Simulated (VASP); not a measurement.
# CsCl (Pm-3m) in VASP: further runs

The runs below take CsCl through single point, with LDA, PBEsol, r2SCAN.

Everything below comes from runs of VASP 6.6.1. Logs are shortened: lines on timing, memory, paths and dates and some standing lists are left out, and cuts for length are marked.

## Step 1: Starting point

The structure is cubic, space group Pm-3m (No. 221). The conventional cell has a = 4.123 Å, b = 4.123 Å, c = 4.123 Å, α = 90.00°, β = 90.00°, γ = 90.00°. Around Cs (site symmetry m-3m) lie 8 Cl at 3.57 Å. Cl (site symmetry m-3m) is surrounded by 8 Cs at 3.57 Å.

## Step 2: Single point, LDA

The input, INCAR:

```
PREC = Accurate
ENCUT = 520
EDIFF = 1E-6
ISMEAR = 0
SIGMA = 0.01
LREAL = F
LASPH = T
NELM = 80
ALGO = Normal
ISIF = 2
LWAVE = F
LCHARG = F
GGA = CA
NBANDS = 15
LUSENCCL = F
```

The input, KPOINTS:

```
regular mesh
0
Gamma
  4 4 4
```

The input, POSCAR:

```
CsCl
1.0
    4.1230000000      0.0000000000      0.0000000000
    0.0000000000      4.1230000000      0.0000000000
    0.0000000000      0.0000000000      4.1230000000
Cs Cl
1 1
Direct
    0.0000000000      0.0000000000      0.0000000000
    0.5000000000      0.5000000000      0.5000000000
```

Potentials or basis: VASP PAW LDA potentials, release 64 (Cs_sv, Cl).

Started as:

```bash
> cat potpaw_LDA.64/Cs_sv/POTCAR potpaw_LDA.64/Cl/POTCAR > POTCAR
> mpirun -np 1 vasp_std > vasp.out
```

OUTCAR:

```text
PREC = Accurate
   ENCUT = 520
   EDIFF = 1E-6
   ISMEAR = 0
   LREAL = F
   LASPH = T
   NELM = 80
   ISIF = 2
   GGA = CA

 ion  position               nearest neighbor table
   1  0.000  0.000  0.000-
   2  0.500  0.500  0.500-

  LATTYP: Found a simple cubic cell.
 ALAT       =     4.1230000000

  Lattice vectors:

 A1 = (   4.1230000000,   0.0000000000,   0.0000000000)
 A2 = (   0.0000000000,   4.1230000000,   0.0000000000)
 A3 = (   0.0000000000,   0.0000000000,   4.1230000000)

Analysis of symmetry for initial positions (statically):
=====================================================================
 Subroutine PRICEL returns:
 Original cell was already a primitive cell.

 Routine SETGRP: Setting up the symmetry group for a
 simple cubic supercell.

 Subroutine GETGRP returns: Found 48 space group operations
 (whereof 48 operations were pure point group operations)
 out of a pool of 48 trial point group operations.

The static configuration has the point symmetry O_h .

Analysis of symmetry for dynamics (positions and initial velocities):
=====================================================================
 Subroutine PRICEL returns:
 Original cell was already a primitive cell.

 Routine SETGRP: Setting up the symmetry group for a
 simple cubic supercell.

 Subroutine GETGRP returns: Found 48 space group operations
 (whereof 48 operations were pure point group operations)
 out of a pool of 48 trial point group operations.

The dynamic configuration has the point symmetry O_h .

 Subroutine INISYM returns: Found 48 space group operations
 (whereof 48 operations are pure point group operations),
 and found     1 'primitive' translations

----------------------------------------------------------------------------------------

                                     Primitive cell

  volume of cell :      70.0874

  direct lattice vectors                    reciprocal lattice vectors
     4.123000000  0.000000000  0.000000000     0.242541838  0.000000000  0.000000000
     0.000000000  4.123000000  0.000000000     0.000000000  0.242541838  0.000000000
     0.000000000  0.000000000  4.123000000     0.000000000  0.000000000  0.242541838

  length of vectors
     4.123000000  4.123000000  4.123000000     0.242541838  0.242541838  0.242541838

  position of ions in fractional coordinates (direct lattice)
     0.000000000  0.000000000  0.000000000
     0.500000000  0.500000000  0.500000000

  ion indices of the primitive-cell ions
   primitive index   ion index
                 1           1
                 2           2

----------------------------------------------------------------------------------------

 KPOINTS: regular mesh

Automatic generation of k-mesh.
 Grid dimensions read from file:
 generate k-points for:    4    4    4

 Generating k-lattice:

  Cartesian coordinates                     Fractional coordinates (reciprocal lattice)
     0.060635460  0.000000000  0.000000000     0.250000000  0.000000000  0.000000000
     0.000000000  0.060635460  0.000000000     0.000000000  0.250000000  0.000000000
     0.000000000  0.000000000  0.060635460     0.000000000  0.000000000  0.250000000

  Length of vectors
     0.060635460  0.060635460  0.060635460

  Shift w.r.t. Gamma in fractional coordinates (k-lattice)
     0.000000000  0.000000000  0.000000000

 Subroutine IBZKPT returns following result:
 ===========================================

 Found     10 irreducible k-points:

 Following reciprocal coordinates:
            Coordinates               Weight
  0.000000  0.000000  0.000000      1.000000
  0.250000  0.000000  0.000000      6.000000
  0.500000  0.000000  0.000000      3.000000
  0.250000  0.250000  0.000000     12.000000
  0.500000  0.250000  0.000000     12.000000
  0.500000  0.500000  0.000000      3.000000
  0.250000  0.250000  0.250000      8.000000
  0.500000  0.250000  0.250000     12.000000
  0.500000  0.500000  0.250000      6.000000
  0.500000  0.500000  0.500000      1.000000
   k-points           NKPTS =     10   k-points in BZ     NKDIM =     10   number of bands    NBANDS=     15
   number of dos      NEDOS =    301   number of ions     NIONS =      2
   total plane-waves  NPLWV =  32768
   dimension x,y,z NGX =    32 NGY =   32 NGZ =   32
   dimension x,y,z NGXF=    64 NGYF=   64 NGZF=   64
   ions per type =               1   1
   NGX,Y,Z   is equivalent  to a cutoff of  12.90, 12.90, 12.90 a.u.
   NGXF,Y,Z  is equivalent  to a cutoff of  25.81, 25.81, 25.81 a.u.
 SYSTEM =  unknown system
   PREC   = accura    normal or accurate (medium, high low for compatibility)
   ISTART =      0    job   : 0-new  1-cont  2-samecut
   ICHARG =      2    charge: 1-file 2-atom 10-const
   ISPIN  =      1    spin polarized calculation?
   LNONCOLLINEAR =      F non collinear calculations
   LSORBIT =      F    spin-orbit coupling
   LASPH  =      T    aspherical Exc in radial PAW
   ENCUT  =  520.0 eV  38.22 Ry    6.18 a.u.   7.67  7.67  7.67*2*pi/ulx,y,z
   NELM   =     80;   NELMIN=  2; NELMDL= -5     # of ELM steps
   EDIFF  = 0.1E-05   stopping-criterion for ELM
   LREAL  =      F    real-space projection
   EDIFFG = 0.1E-04   stopping-criterion for IOM
   NSW    =      0    number of steps for IOM
   IBRION =     -1    ionic relax: 0-MD 1-quasi-New 2-CG
   NFREE  =      0    steps in history (QN), initial steepest desc. (CG)
   ISIF   =      2    stress and relaxation
   ISYM   =      2    0-nonsym 1-usesym 2-fastsym
   POTIM  = 0.5000    time-step for ionic-motion
   TEBEG  =    0.0;   TEEND  =   0.0 temperature during run
   PSTRESS=    0.0 pullay stress
   NELECT =      16.0000    total number of electrons
   NUPDOWN=      -1.0000    fix difference up-down
   EMIN   =  10.00;   EMAX   =-10.00  energy-range for DOS
   EFERMI =   0.00;   METHOD = LEGACY
   ISMEAR =     0;   SIGMA  =   0.01  broadening in eV -4-tet -1-fermi 0-gaus
   EFERMI_NEDOS =   21; number of points for ismear=-14 and -15
   IALGO  =     38    algorithm
   IMIX   =      4    mixing-type and parameters
     AMIX     =   0.40;   BMIX     =  1.00
     AMIX_MAG =   1.60;   BMIX_MAG =  1.00
  volume/ion in A,a.u.               =      35.04       236.49
  Fermi-wavevector in a.u.,A,eV,Ry     =   1.000541  1.890748 13.620547  1.001082
  Thomas-Fermi vector in A             =   2.132904
   LORBIT       =      0    0 simple, 1 ext, 2 COOP (PROOUT), +10 PAW based schemes
   GGA     = CA    functional components
   LHFCALC =     F    Hartree Fock is set to
   AEXX    =    0.0000 exact exchange contribution
   IVDW    =     0    specifies the selected vdW correction
   LEPSILON=     F    determine dielectric tensor
   LRPA    =     F    only Hartree local field effects (RPA)
 non-spin polarized calculation
 Gauss-broadening in eV      SIGMA  =   0.01
  energy-cutoff  :      520.00
  volume of cell :       70.09
 maximum number of plane-waves:      1924
 NGX is ok and might be reduce to    32
   NGX = 15   NGY = 15   NGZ = 15

 number of electron      16.0000005 magnetization

 Free energy of the ion-electron system (eV)
  ---------------------------------------------------
  ext. energy  EPLUGINS =         0.00000000
  ---------------------------------------------------
  free energy    TOTEN  =        -7.25856573 eV

  energy without entropy =       -7.25856573  energy(sigma->0) =       -7.25856573

 E-fermi :  -0.3971     XC(G=0):  -8.6224

 val. band max:       -0.4759799585   @ k =   0.0000   0.0000   0.0000
 cond. band min:       4.3745279049   @ k =   0.0000   0.0000   0.0000
 fundamental gap:      4.8505078633
 Fermi energy:        -0.3971398458

 k-point     1 :       0.0000    0.0000    0.0000
  band No.  band energies     occupation
      1     -19.8115      2.00000
      2     -12.5598      2.00000
      3      -6.2929      2.00000
      4      -6.2929      2.00000
      5      -6.2929      2.00000
      6      -0.4760      2.00000
      7      -0.4760      2.00000
      8      -0.4760      2.00000
      9       4.3745      0.00000
     10       4.6435      0.00000
     11       4.6435      0.00000
     12       9.4527      0.00000
     13       9.4527      0.00000
     14       9.4527      0.00000
     15      12.5679      0.00000

 k-point     2 :       0.2500    0.0000    0.0000
  band No.  band energies     occupation
      1     -19.7693      2.00000
      2     -12.5823      2.00000
      3      -6.5925      2.00000
      4      -6.2190      2.00000
      5      -6.2190      2.00000
      6      -1.1767      2.00000
      7      -0.5987      2.00000
      8      -0.5987      2.00000
      9       5.0523      0.00000
     10       5.6087      0.00000
     11       6.0954      0.00000
     12       9.0506      0.00000
     13       9.0506      0.00000
     14       9.7984      0.00000
     15      10.0974      0.00000

 k-point     3 :       0.5000    0.0000    0.0000
  band No.  band energies     occupation
      1     -19.7261      2.00000
      2     -12.6094      2.00000
      3      -6.8471      2.00000
      4      -6.1414      2.00000
      5      -6.1414      2.00000
      6      -1.7241      2.00000
      7      -0.7287      2.00000
      8      -0.7287      2.00000
      9       5.6923      0.00000
     10       6.8629      0.00000
     11       8.0666      0.00000
     12       8.4816      0.00000
     13       8.8807      0.00000
     14       8.8807      0.00000
     15      10.2928      0.00000
[... 91 lines left out ...]
 k-point     9 :       0.5000    0.5000    0.2500
  band No.  band energies     occupation
      1     -19.6196      2.00000
      2     -12.4260      2.00000
      3      -6.9862      2.00000
      4      -6.9862      2.00000
      5      -6.4739      2.00000
      6      -1.2786      2.00000
      7      -1.2786      2.00000
      8      -1.1477      2.00000
      9       6.5208      0.00000
     10       6.8734      0.00000
     11       7.4939      0.00000
     12       7.4939      0.00000
     13      10.4811      0.00000
     14      10.4811      0.00000
     15      11.8708      0.00000

 k-point    10 :       0.5000    0.5000    0.5000
  band No.  band energies     occupation
      1     -19.5852      2.00000
      2     -12.3828      2.00000
      3      -6.8523      2.00000
      4      -6.8523      2.00000
      5      -6.8523      2.00000
      6      -1.6365      2.00000
      7      -1.6365      2.00000
      8      -1.6365      2.00000
      9       7.8385      0.00000
     10       7.8385      0.00000
     11       7.8385      0.00000
     12       9.7364      0.00000
     13       9.7364      0.00000
     14       9.7364      0.00000
     15      11.9945      0.00000

------------------------ aborting loop because EDIFF is reached ----------------------------------------

  FORCE on cell =-STRESS in cart. coord.  units (eV):
  Direction    XX          YY          ZZ          XY          YZ          ZX
  --------------------------------------------------------------------------------------
  -------------------------------------------------------------------------------------
  Total       -0.8976314     -0.8976314     -0.8976314      0.0000000     -0.0000000      0.0000000
  in kB      -20.5195867    -20.5195867    -20.5195867      0.0000000     -0.0000000      0.0000000
  external PRESSURE =     -20.5195867 kB  Pullay stress =       0.0000000 kB

 VOLUME and BASIS-vectors are now :
 -----------------------------------------------------------------------------
  energy-cutoff  :      520.00
  volume of cell :       70.09
      direct lattice vectors                 reciprocal lattice vectors
     4.123000000  0.000000000  0.000000000     0.242541838  0.000000000  0.000000000
     0.000000000  4.123000000  0.000000000     0.000000000  0.242541838  0.000000000
     0.000000000  0.000000000  4.123000000     0.000000000  0.000000000  0.242541838

 POSITION                                       TOTAL-FORCE (eV/Angst)
 -----------------------------------------------------------------------------------
      0.00000      0.00000      0.00000         0.000000      0.000000      0.000000
      2.06150      2.06150      2.06150         0.000000      0.000000      0.000000
 -----------------------------------------------------------------------------------
    total drift:                                0.000000      0.000000     -0.000000

  FREE ENERGIE OF THE ION-ELECTRON SYSTEM (eV)
  ---------------------------------------------------
  free  energy   TOTEN  =        -7.2585657349 eV

  energy  without entropy=       -7.2585657349  energy(sigma->0) =       -7.25856573
```

Wall time 13 s (1 × NVIDIA H100 80GB with 1 thread of AMD EPYC 7R13 (Zen 3), shared host); peak memory 1.2 GiB.

What came out:

```yaml
Free_energy: -7.2586 eV
Pressure: -2.1 GPa
Band_gap_on_the_k_mesh: 4.85 eV, direct
```

Levels at points of the mesh, in eV from the valence-band top:
```tsv
k point	band 5	band 6	band 7	band 8	band 9	band 10	band 11	band 12
(0.00, 0.00, 0.00)	-5.82	0.00	0.00	0.00	4.85	5.12	5.12	9.93
(0.50, 0.00, 0.00)	-5.67	-1.25	-0.25	-0.25	6.17	7.34	8.54	8.96
(0.50, 0.50, 0.00)	-5.57	-0.44	-0.44	-0.06	5.64	5.75	7.79	7.79
(0.50, 0.50, 0.50)	-6.38	-1.16	-1.16	-1.16	8.31	8.31	8.31	10.21
```

Caveat: spin-orbit coupling is left out, which moves the levels of the heavy elements. A hybrid or GW would open this gap; LDA tends to underestimate it.

## Step 3: Single point, PBEsol

The input, INCAR:

```
SYSTEM = CsCl
PREC = Accurate ; ENCUT = 520
EDIFF = 1E-6 ; ISMEAR = 0
SIGMA = 0.01 ; LREAL = .False.
LASPH = .True. ; NELM = 60
ALGO = Normal ; ISIF = 2
LWAVE = .False. ; LCHARG = .False.
GGA = PS ; NBANDS = 15
LUSENCCL = .False.
```

The input, KPOINTS:

```
regular mesh
0
Gamma
  4 4 4
  0 0 0
```

POSCAR is that of step 2.

Potentials or basis: VASP PAW PBE potentials, release 64 (Cs_sv, Cl).

Started as:

```bash
> cat potpaw_PBE.64/Cs_sv/POTCAR potpaw_PBE.64/Cl/POTCAR > POTCAR
> mpirun -np 1 vasp_std > vasp.out
```

Run time: 16 s. Hardware: 1 × NVIDIA H100 80GB with 1 thread of AMD EPYC 7R13 (Zen 3), shared host; peak memory 1.2 GiB.

It converged, with:

| Quantity | Value |
| --- | --- |
| Free energy | -6.8400 eV |
| Pressure | -0.6 GPa |
| Band gap on the k mesh | 5.05 eV, direct |

Levels at points of the mesh, in eV from the valence-band top:
```
           k point  band 5  band 6  band 7  band 8  band 9  band 10  band 11  band 12
(0.00, 0.00, 0.00)   -5.84    0.00    0.00    0.00    5.05     5.26     5.26    10.00
(0.50, 0.00, 0.00)   -5.69   -1.21   -0.25   -0.25    6.31     7.49     8.69     9.09
(0.50, 0.50, 0.00)   -5.60   -0.44   -0.44   -0.06    5.81     5.88     7.89     7.89
(0.50, 0.50, 0.50)   -6.38   -1.13   -1.13   -1.13    8.41     8.41     8.41    10.36
```

Caveat: the PAW data sets were made with another functional, which shifts forces and pressure a little; spin-orbit coupling is left out, which moves the levels of the heavy elements.

## Step 4: Single point, r2SCAN

POSCAR is that of step 3.

The input, INCAR.step1:

```
SYSTEM = CsCl
PREC = Accurate
ENCUT = 520
ISMEAR = 0
SIGMA = 0.01
LREAL = .False.
LASPH = .True.
NELM = 60
NBANDS = 15
GGA = PE
ALGO = Normal
EDIFF = 1E-4
LWAVE = .True.
LCHARG = .False.
LUSENCCL = .False.
```

The input, INCAR.step2:

```
SYSTEM = CsCl
PREC = Accurate
ENCUT = 520
EDIFF = 1E-6
ISMEAR = 0
SIGMA = 0.01
LREAL = .False.
LASPH = .True.
NELM = 60
ALGO = Normal
ISIF = 2
LWAVE = .False.
LCHARG = .False.
METAGGA = R2SCAN
LMIXTAU = .True.
NBANDS = 15
ISTART = 1
LUSENCCL = .False.
```

The input, KPOINTS:

```
Automatic mesh
0
Gamma
  4 4 4
  0 0 0
```

Started as:

```bash
> cat potpaw_PBE.64/Cs_sv/POTCAR potpaw_PBE.64/Cl/POTCAR > POTCAR
> cp INCAR.step1 INCAR
> mpirun -np 1 vasp_std > vasp.out
> cp INCAR.step2 INCAR
> mpirun -np 1 vasp_std > vasp.out
```

It took 30 s on 1 × NVIDIA H100 80GB with 1 thread of AMD EPYC 7R13 (Zen 3), shared host; peak memory 1.2 GiB.

It converged, with:

```
Free energy            : -35.5235 eV
Pressure               : 0.3 GPa
Band gap on the k mesh : 5.90 eV, direct
```

Levels at points of the mesh, in eV from the valence-band top:
```csv
k point,band 6,band 7,band 8,band 9,band 10,band 11
"(0.00, 0.00, 0.00)",0.00,0.00,0.00,5.90,5.90,6.06
"(0.50, 0.00, 0.00)",-1.15,-0.24,-0.24,6.95,8.31,9.66
"(0.50, 0.50, 0.00)",-0.43,-0.43,-0.06,6.56,6.65,8.64
"(0.50, 0.50, 0.50)",-1.10,-1.10,-1.10,9.18,9.18,9.18
```

Caveat: the PAW data sets were made with another functional, which shifts forces and pressure a little; spin-orbit coupling is left out, which moves the levels of the heavy elements. r2SCAN opens gaps a little over a GGA but as a rule still falls short of measured ones.

## Step 5: Summary

```tsv
level	potentials or basis	gap on the mesh (eV)	pressure (GPa)
LDA	VASP PAW LDA potentials, release 64 (Cs_sv, Cl)	4.85	-2.1
PBEsol	VASP PAW PBE potentials, release 64 (Cs_sv, Cl)	5.05	-0.6
r2SCAN	VASP PAW PBE potentials, release 64 (Cs_sv, Cl)	5.90	0.3
```

Alike in all rows: task single point; no spin polarisation; cell as given; k mesh 4 × 4 × 4; cutoff (eV) 520; smearing gaussian 0.01 eV.

Caveats: spin-orbit coupling is left out, which moves the levels of the heavy elements; the PAW data sets were made with another functional, which shifts forces and pressure a little (some runs).

Total energies depend on the potentials used, so only differences within one code and one set of settings carry meaning.
